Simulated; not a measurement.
Crystal: CaF2.

```xyz
6
Lattice="3.5325 0.0000 0.0000 0.0000 4.1674 0.0000 0.0000 0.0000 5.9778" Properties=species:S:1:pos:R:3 pbc="T T T"
Ca    0.0000    3.5633    1.2070
Ca    0.0000    0.6041    4.1959
F     1.7663    3.7939    2.8698
F     0.0000    1.5287    2.0982
F     0.0000    2.6387    5.0871
F     1.7663    0.3735    5.8587
```

The cell comes from a database or a generator and needn't be the stable form of this composition.

Base run:

| Quantity | Value |
| --- | --- |
| Program | unnamed code |
| Functional | LDA |
| Potentials or basis | all-electron LAPW, scalar-relativistic |
| Cutoff | 271 eV |
| Density cutoff | 1084 eV |
| Basis error allowed | 0.002 eV/atom |
| k mesh | 8 × 7 × 5 |
| Occupations | fermi-dirac, width 0.05 eV |
| Spin | no spin polarisation |

Its results: band gap on the k mesh 5.95 eV, indirect (least direct gap 6.33 eV); pressure -7.6 GPa; largest force 0.196 eV/Å.

Problem. The run is repeated on the same cell with these changes: functional from LDA to r2SCAN. What comes out?

Solution. Band gap on the k mesh 6.95 eV, indirect (least direct gap 7.32 eV); pressure -3.0 GPa; largest force 0.081 eV/Å.

r2SCAN gives the wider gap, since meta-GGAs in the generalised Kohn-Sham scheme recover part of the derivative discontinuity.

Not every run made on this cell is shown here.

Wall time of the runs with 6 atoms in the input: LDA band structure, 50 s; r2SCAN band structure, 54 s. They ran on 4 threads of Intel Xeon at 2.5 GHz (Skylake/Cascade Lake). Launch command: `dft run input.yaml --threads 4 --pin off --max-ram 12288MiB --backend cpu --events-out ev --progress --plain --runs-dir out`. Each time covers all that its run computed. The hosts were shared, and the program was a development build.
